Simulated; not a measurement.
**GaAs: strain energy, fitted**

GaAs, P6_3mc, a = 4.049 Å, c = 6.673 Å. This isn't the usual stable structure of the compound. The program: PBE, PAW, 420 eV, Γ-centred 12×12×6 mesh on 4 atoms, Gaussian smearing 0.02 eV; no spin polarisation. Series: biaxial strain in the a-b plane, c and atoms relaxed; x is the strain in per cent. y is the free energy over the unstrained cell, V0 = 23.688 Å³/atom.

```tsv
x (%)	y (meV/atom)
-4.5	50.00
-3.0	21.54
-1.5	?
0.0	0.00
1.5	4.71
3.0	18.19
4.5	39.40
```

Task: Fit y = c2 x² + c3 x³ to the other rows, turn c2 into a modulus, and predict the missing energy.

Result: Least squares on the rows shown. y = 2.2072 x² − 0.058486 x³. In eV per unit strain² c2 is 22.07; M is the biaxial modulus (E = M V0 ε²): 22.07 × 160.2 / (23.688) = 149 GPa. The unstrained cell keeps some stress along the strain, worth a slope of -0.08 meV/atom per %, which the form leaves out. At x = -1.5 the fit asked for gives 5.16 meV/atom. The run gave 5.24 meV/atom, so the fit is 0.08 meV/atom too low, within twice the rms miss on the fitted rows (0.07 meV/atom).

Cost: 7 runs of about 10 core-minutes in all, on Intel Xeon Platinum 8488C (Sapphire Rapids) (shared hosts).